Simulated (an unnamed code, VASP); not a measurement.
Two plane-wave programs on CuNi

```
Cu Ni
1.0
     1.24719    0.72007    4.09848
    -1.24719    0.72007    4.09848
     0.00000   -1.44013    4.09848
Cu Ni
1 1
Direct
  0.00000 0.00000 0.00000
  0.50000 0.50000 0.50000
```

Change from the starting cell: volume scaled by 1.02.

Alike in both runs: task single point; functional PBE; k mesh 12 × 12 × 12; occupations fermi-dirac, width 0.05 eV; collinear spin, ferromagnetic start.

```csv
,VASP,unnamed code
version,VASP 6.6.1,unnamed code
potentials or method,"VASP PAW PBE potentials, release 64 (Cu, Ni)",unnamed-code PAW
plane-wave cutoff (eV),520,420
valence electrons in the cell,21,37
```

The unnamed code gave:

* gap on the k mesh at the Fermi level (eV): none
* pressure (GPa): 4.4
* largest component of the traceless stress (GPa): 0.46
* net moment per atom (μB): 0.00

**Question.** Which values does VASP return?

**Answer.** gap on the k mesh at the Fermi level (eV): none; pressure (GPa): 4.7; largest component of the traceless stress (GPa): 0.42; net moment per atom (μB): 0.00.

A gap of «none» marks a metal or a gap that the smearing closes. The two sets of potentials don't hold the same shells in valence.

Caveats: the starting moments weren't kept (unnamed code).

Time and hardware:

- unnamed code: 30 s of wall time on 2 threads of an Arm Neoverse V1, started by `dft run input.yaml --threads 2 --pin off --max-ram 5120MiB --backend cpu --events-out ev --progress --plain --runs-dir out`.

Each run was timed once on a shared host, so it is rough. A time includes anything else that the run computed. The unnamed code was a development build. These times show the scale of the cost.
